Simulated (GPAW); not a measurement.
SrHI, 6 atoms in the cell. Symmetry: P4/nmm, No. 129, tetragonal system. Conventional cell: a = 4.371 Å, b = 4.371 Å, c = 8.450 Å, α = 90.00°, β = 90.00°, γ = 90.00°. Around I (site symmetry 4mm) lie 4 Sr at 3.20 Å and 4 H at 3.35 Å. Around Sr (site symmetry 4mm) lie 4 H at 2.76 Å. Around H (site symmetry -4m2) lie 4 Sr at 2.76 Å and 4 H at 3.09 Å. 

| Quantity | Value |
| --- | --- |
| Program | GPAW 26.7.0 |
| Task | electron localisation function |
| Functional | PBE |
| Potentials or basis | GPAW PAW data sets (gpaw-data 1.2.1), newer versions |
| Cutoff | 510 eV |
| Basis | pw |
| k mesh | 3 × 3 × 2 |
| Occupations | fermi-dirac, width 0.01 eV |
| Spin | no spin polarisation |
| Maxiter | 150 |
| Data set | I v3 |

Potentials or basis: GPAW PAW data sets (gpaw-data 1.2.1), newer versions, pw.

Run with:

```sh
$ OMP_NUM_THREADS=1 python run.py
```

Hardware: 1 thread of Arm Neoverse V2, with other jobs on the host.

**Question.** Estimate the wall time of this run.

**Answer.** Wall time 17 s on 1 thread of Arm Neoverse V2, with other jobs on the host, peak memory 0.19 GiB. Counts: scf iterations 11, plane waves 4238, bands 33, k points 6.
